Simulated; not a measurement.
**BaS, one cell by several methods**

```
CELL_PARAMETERS angstrom
0.00000 3.22568 3.22568
3.22568 0.00000 3.22568
3.22568 3.22568 0.00000
ATOMIC_POSITIONS crystal
Ba 0.00000 0.00000 0.00000
S 0.50000 0.50000 0.50000
```

Atom numbers follow the list: Ba1, S2.

The cell is the one relaxed in the Materials Project (mp-1500), not relaxed further here; entries there can be hypothetical.

Spin–orbit coupling is left out, though it moves levels of the heavy atoms by tenths of an eV or more.

All numbers are computed: DFT, r2SCAN, PAW with the program's default frozen-core files, scalar-relativistic; DFT, r2SCAN, all-electron PAW with datasets made for the crystal, scalar-relativistic; DFT, r2SCAN, all-electron LAPW, scalar-relativistic.

For PAW: a Γ-centred 7×7×7 k mesh, Fermi–Dirac smearing of 0.02 eV, cutoff 500 eV, no spin polarisation; the PAW files were made with PBE, and the program remakes their frozen cores for this functional. The crystal-made all-electron datasets (AE datasets) take a cutoff of 260 eV at this cell. LAPW targets a basis error of 1 meV/atom. The runs share mesh, smearing and spin set-up. Plane-wave (PAW) pressures include the program's estimate of the Pulay term.

Stress and pressure are positive in compression.

Levels count from the top of the valence band.

```
                      quantity     PAW  AE datasets    LAPW
                pressure (GPa)   -0.53        -0.53   -0.53
                 band gap (eV)   2.595        2.595   2.595
highest filled level at X (eV)  -0.122       -0.122  -0.122
  lowest empty level at X (eV)   2.595        2.595   2.595
highest filled level at Γ (eV)   0.000        0.000   0.000
  lowest empty level at Γ (eV)   4.156        4.156   4.156
```

Timing: 3 timed runs behind this (inputs of 2 atoms) took 9.8 to 15 s of wall time each, on one thread (processor not recorded). The program was a development build.
